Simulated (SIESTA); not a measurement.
The system is TiAs.

```
As Ti
1.0
     3.68019    0.00000    0.00000
    -1.84009    3.18714    0.00000
     0.00000    0.00000    6.02367
As Ti
2 2
Direct
  0.33333 0.66667 0.25000
  0.66667 0.33333 0.75000
  0.00000 0.00000 0.00000
  0.00000 0.00000 0.50000
```

The cell is a database's computed one.

Base run:

* Program: SIESTA 5.4.2
* Functional: vdW-DF-cx
* Potentials or basis: PseudoDojo 0.4 standard (PBE files)
* Basis: DZP (energy shift 0.003 Ry; two zetas on semicore shells)
* Grid cutoff: 800 Ry
* Energy shift: 0.003 Ry
* k mesh: 8 × 8 × 5
* Occupations: fermi-dirac, width 0.05 eV
* Spin: no spin polarisation

Its results: band gap on the k mesh none (metal or under the smearing width); pressure -0.4 GPa.

Question: The run is repeated on the same cell with these changes: functional from vdW-DF-cx to BLYP. What comes out?

Answer: Band gap on the k mesh none (metal or under the smearing width); pressure 7.8 GPa.

Caveats: the potentials were made for another functional, which shifts forces and pressure; the basis of atomic orbitals isn't converged, which shifts pressures, moduli and gaps.

Wall-clock times with 4 atoms in the input: BLYP band structure, 2.1 min; vdW-DF-cx band structure, 2.9 min. They ran on one thread of Arm Neoverse V2. Launch command: `siesta TiAs.fdf > TiAs.out 2>&1`. This isn't a like-for-like benchmark. The hosts were shared with other jobs.
